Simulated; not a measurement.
Li₃Au: computed DOS

```yaml
crystal:
  lattice:
    - [0.00000, 3.15100, 3.15100]
    - [3.15100, 0.00000, 3.15100]
    - [3.15100, 3.15100, 0.00000]
  atoms:
    - { symbol: Li, position: [0.25000, 0.25000, 0.25000] }
    - { symbol: Li, position: [0.75000, 0.75000, 0.75000] }
    - { symbol: Li, position: [0.50000, 0.50000, 0.50000] }
    - { symbol: Au, position: [0.00000, 0.00000, 0.00000] }
```

Conventional cell: a = 6.302 Å, b = 6.302 Å, c = 6.302 Å, α = 90.00°, β = 90.00°, γ = 90.00°. Li (atom 1) has 4 Li at 2.73 Å and 4 Au at 2.73 Å as nearest neighbours. Li (atom 3) has 8 Li at 2.73 Å as nearest neighbours. Au (atom 4) is surrounded by 8 Li at 2.73 Å.

The cell is COD entry 1510223, as deposited and not checked against the literature; nothing was relaxed.

No spin–orbit coupling, which matters for the heavy atoms here.

Level of theory: DFT, PBE, all-electron LAPW, scalar-relativistic.

Settings: a Γ-centred 10×10×10 k mesh, Fermi–Dirac smearing of 0.05 eV, basis error target 0.5 meV/atom, no spin polarisation.

States per eV and cell, averaged over 0.4 eV, from -5.8 to 4.0 eV, with energies (bin centres) from the Fermi level; empty bins are left out. The partial columns, the largest 3 alone, are projections on Löwdin-orthogonalised atomic shells (those that the program's projection atoms carry: the occupied ones and, for some elements, an empty d or f shell; other empty shells have no column), summed over atoms of an element. Weights on diffuse s and p shells depend on that basis and aren't pure angular character.

| E (eV) | total | Au 5d | Li 2s | Au 6s |
| --- | --- | --- | --- | --- |
| -5.7 | 0.30 | 0.00 | 0.19 | 0.09 |
| -5.3 | 0.68 | 0.05 | 0.36 | 0.25 |
| -4.9 | 2.38 | 0.95 | 0.65 | 0.74 |
| -4.5 | 9.79 | 8.92 | 0.43 | 0.37 |
| -4.1 | 13.36 | 12.89 | 0.25 | 0.16 |
| -3.7 | 2.64 | 1.42 | 0.26 | 0.93 |
| -3.3 | 0.84 | 0.22 | 0.06 | 0.55 |
| -2.1 | 0.02 | 0.00 | 0.02 | 0.00 |
| -1.7 | 0.38 | 0.01 | 0.34 | 0.02 |
| -1.3 | 0.92 | 0.04 | 0.76 | 0.06 |
| -0.9 | 1.76 | 0.06 | 1.33 | 0.18 |
| -0.5 | 0.85 | 0.02 | 0.55 | 0.13 |
| -0.1 | 1.27 | 0.04 | 0.76 | 0.12 |
| 0.3 | 1.54 | 0.05 | 0.72 | 0.10 |
| 0.7 | 1.55 | 0.04 | 0.66 | 0.09 |
| 1.1 | 1.38 | 0.03 | 0.53 | 0.07 |
| 1.5 | 1.25 | 0.02 | 0.40 | 0.06 |
| 1.9 | 1.10 | 0.02 | 0.29 | 0.05 |
| 2.3 | 0.94 | 0.01 | 0.20 | 0.04 |
| 2.7 | 0.75 | 0.01 | 0.12 | 0.03 |
| 3.1 | 0.51 | 0.00 | 0.08 | 0.03 |
| 3.5 | 0.34 | 0.00 | 0.05 | 0.02 |
| 3.9 | 0.49 | 0.01 | 0.12 | 0.04 |

(1) Where is the centre of the filled Au 5d states between -14 eV and the top of the filled states?

Results:

(1) -4.20 eV from the Fermi level.

The run behind this (4 atoms in its input) took 23 s of wall time on one thread (processor not recorded). The program was a development build.
